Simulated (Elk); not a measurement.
**KF under changes of volume**

One of the cells (17.652 Å³/atom); the others are scaled copies at fixed shape and fractional positions:

```
K F
1.0
     3.28054    0.00000    0.00000
     0.00000    3.28054    0.00000
     0.00000    0.00000    3.28054
K F
1 1
Cartesian
  0.0000 0.0000 0.0000
  1.6403 1.6403 1.6403
```

The cell comes from a database or a generator and needn't be the stable form of this composition.

* Program: Elk 11.2.3 (patched build)
* Functional: PBE
* Potentials or basis: APW+lo converged
* rgkmax: 10
* k mesh: 8 × 8 × 8
* Occupations: fermi-dirac, width 0.05 eV
* Spin: no spin polarisation

```csv
volume (Å³/atom),energy over the lowest point (meV/atom),gap on the mesh (eV)
16.268,6.46,6.72
16.614,2.35,6.56
16.960,?,?
17.652,0.00,6.14
17.999,1.97,6.02
18.345,5.06,5.89
```

Q: What does the run at 16.960 Å³/atom give?

A: Energy over the lowest point 0.02 meV/atom; gap on the mesh 6.42 eV.

Worked out: A Birch-Murnaghan fit of order 3 (a polynomial in V^(-2/3)) to the other rows has its minimum at 17.30 Å³/atom with B0 = V·E''(V) = 33 GPa and B' = 4.8. It gives 0.03 meV/atom at 16.960 Å³/atom, against the run's 0.02. A straight line through the other rows of the gap, of slope -6.88 eV per unit of ln V, gives 6.43 eV, against the run's 6.42.

Energies are extrapolated to zero smearing.

A mesh can miss the band edges.

Run times: 6 timed runs behind this (PBE equation of state; inputs of 2 atoms) took 17 to 19 s of wall time each (median 18 s), on 4 threads of Arm Neoverse V2. Launch command: `OMP_NUM_THREADS=4 elk`. The hosts were shared with other jobs, which can slow a run.
